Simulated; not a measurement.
Input and command of a calculation (plane waves; scalar-relativistic PAW potentials unless the input names others):

```yaml
crystal:
  lattice:
    - [0.0, 2.7733882659, 2.7733882659]
    - [2.7733882659, 0.0, 2.7733882659]
    - [2.7733882659, 2.7733882659, 0.0]
  atoms:
    - { symbol: Ge, position: [0.0, 0.0, 0.0] }
    - { symbol: Se, position: [0.5, 0.5, 0.5] }
basis:
  ecutwfc: 420
kpoints:
  mp_grid: { grid: [12, 12, 12] }
hamiltonian:
  xc: pbe
  dispersion: d3bj
scf:
  occupations: { method: gaussian, width: 0.01 }
  mixing: { preconditioner: local_kerker }
  initial_density: { chi_scale: 0.1 }
output:
  forces: true
  eigenvalues: true
  stress: true
```

```bash
dft run input.yaml --threads 1 --pin off --max-ram 3072MiB --backend cpu --events-out ev --progress --plain --runs-dir out
```

Abridged log:
```
Pseudopotentials: kind: paw
Pseudopotential: Ge, paw, valence charge 14, recommended cutoff 420 eV (normal)
Pseudopotential: Se, paw, valence charge 16, recommended cutoff 420 eV (normal)
Functional definition: PBE
Crystal: 2 atoms, lattice volume = 42.664 Å³
Basis set: ecut = 420 eV, 869 PW (Γ), exchange–correlation on 54×54×54 points (8 copies of the dense FFT grid, shifted against one another)
Bands: 19, of which v1, the nominal top of the filled ones, is band 15 counted from 1 (14 counted from 0)
Symmetry: 48 space group operations
Space group: Fm-3m (ITA 225), of the structure as read, at distance tolerance 3.5e-5 Å
k-points: 72 of 1728
Initial density: superposition of atomic densities (chi_scale 0.1, normalization cell, long waves kept (reshape's long-wave potential 0.00 eV rms))
Initial wavefunctions: pseudopotential atomic-orbital guess
Functional: x = pbe(κ = 0.804, μ = 0.21951497), c = pbe(β = 0.06672455)
SCF iter   1: F=—  HF=-9765.320564 eV  |F-HF|=—  |Δ(HF+E_count)|=         —  Δρ=2.91e-2  dr2=4.06e-1  ethr=3.10e-3  ⟨swp⟩=6.2  Hψ=6028  notcnv=0
SCF iter   2: F=—  HF=-9765.215186 eV  |F-HF|=—  |Δ(HF+E_count)|=   1.05e-1  Δρ=1.48e-2  dr2=9.50e-2  ethr=1.35e-3  ⟨swp⟩=2.9  Hψ=2811  notcnv=0
SCF iter   3: F=—  HF=-9765.183945 eV  |F-HF|=—  |Δ(HF+E_count)|=   3.12e-2  Δρ=5.91e-3  dr2=1.29e-2  ethr=3.17e-4  ⟨swp⟩=3.0  Hψ=2707  notcnv=0
SCF iter   4: F=—  HF=-9765.179417 eV  |F-HF|=—  |Δ(HF+E_count)|=   4.53e-3  Δρ=1.30e-3  dr2=5.05e-4  ethr=4.29e-5  ⟨swp⟩=2.5  Hψ=2426  notcnv=0
SCF iter   5: F=—  HF=-9765.179505 eV  |F-HF|=—  |Δ(HF+E_count)|=   8.84e-5  Δρ=1.64e-4  dr2=1.80e-5  ethr=1.68e-6  ⟨swp⟩=2.0  Hψ=2733  notcnv=0
SCF iter   6: F=—  HF=-9765.179493 eV  |F-HF|=—  |Δ(HF+E_count)|=   1.19e-5  Δρ=1.07e-4  dr2=2.28e-6  ethr=6.01e-8  ⟨swp⟩=2.0  Hψ=2448  notcnv=0
SCF iter   7: F=—  HF=-9765.179494 eV  |F-HF|=—  |Δ(HF+E_count)|=   4.09e-7  Δρ=1.80e-5  dr2=1.02e-7  ethr=7.59e-9  ⟨swp⟩=2.9  Hψ=2476  notcnv=0
SCF iter   8: F=-9765.179494 eV  HF=-9765.179494 eV  |F-HF|=5.88e-10  |Δ(HF+E_count)|=   5.17e-8  Δρ=2.19e-6  dr2=2.15e-9  ethr=3.33e-10  ⟨swp⟩=4.8  Hψ=5480  notcnv=0
SCF 1 converged in 8 iterations: F = -9765.179494 eV  dr2 = 2.15e-9
SCF converged after 8 iterations
Free energy (F): -9765.179494 eV
Harris-Foulkes:  -9765.179494 eV  (|F-HF|=5.88e-10)
Internal energy: -9765.179494 eV  (E = F + TS)
E sigma→0 (E₀):  -9765.179494 eV
Fermi energy:    10.431827 eV
  E_disp       = -0.721705  (pairwise vdW)
--- Forces (eV/Å), atoms counted from 1 ---
  atom   1  Ge     0.00000000     0.00000000     0.00000000
  atom   2  Se     0.00000000     0.00000000     0.00000000
--- Stress (GPa, compression-positive) ---
        1.320320       0.000000       0.000000
        0.000000       1.320320       0.000000
        0.000000       0.000000       1.320320
  P = ⅓ Tr σ = 1.3203 GPa (13.203 kbar)
```

Apart from outputs and empty bands, the input differs from a reference run on usual settings in scf.mixing.preconditioner: not typed → "local_kerker"; scf.initial_density.chi_scale: not typed → 0.1. The reference, at the same geometry (not necessarily relaxed), gave pressure 1.32 GPa, largest force 0.000 eV/Å, gap on the mesh 0.27 eV. This run converged in 8 SCF iterations (reference: 6) with an energy at zero smearing within 0.01 meV/atom of the reference's, pressure 1.32 GPa, largest force 0.000 eV/Å, gap on the mesh 0.27 eV.

Time: 3.7 s on 1 thread of Intel(R) Xeon(R) Platinum 8259CL CPU @ 2.50GHz (Skylake/Cascade Lake), with other jobs on the host, peak memory 0.36 GiB.